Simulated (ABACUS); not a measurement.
TiPd:

```
Pd Ti
1.0
     3.18000    0.00000    0.00000
     0.00000    3.18000    0.00000
     0.00000    0.00000    3.18000
Pd Ti
1 1
Cartesian
  0.0000 0.0000 0.0000
  1.5900 1.5900 1.5900
```

* Program: ABACUS 3.10.1
* Task: single point
* Functional: PBE
* Potentials or basis: PseudoDojo NC SR 0.4.1 PBE standard
* Cutoff: 1143 eV
* Density cutoff: 4572 eV
* Basis: plane waves
* k mesh: 8 × 8 × 8
* Occupations: fermi-dirac, width 0.05 eV
* Spin: no spin polarisation

On this cell: largest force zero by symmetry; band gap on the k mesh none (metal or under the smearing width).

The same run follows on a disturbed copy (atoms moved at random, drawn with an rms of 0.05 Å):

```
Pd Ti
1.0
     3.18000    0.00000    0.00000
     0.00000    3.18000    0.00000
     0.00000    0.00000    3.18000
Pd Ti
1 1
Cartesian
  -0.0397 0.0110 0.0073
  1.6259 1.5895 1.5929
```

Task: What changes?

Result: The energy (extrapolated to zero smearing) moves by +4.6 meV/atom; largest force 0.240 eV/Å; band gap on the k mesh none (metal or under the smearing width).

Forces on the atoms (eV/Å):
```
Pd   0.237 -0.037 -0.014
Ti  -0.237  0.037  0.014
```

Of two timed runs behind this (PBE single point; inputs of 2 atoms), the shorter took 10 s of wall time and the longer 49 s, on 4 MPI ranks of Intel Xeon Platinum 8488C (Sapphire Rapids). Launch command: `OMP_NUM_THREADS=1 mpirun -np 4 abacus > log`. The hosts were shared, so the times are rough.
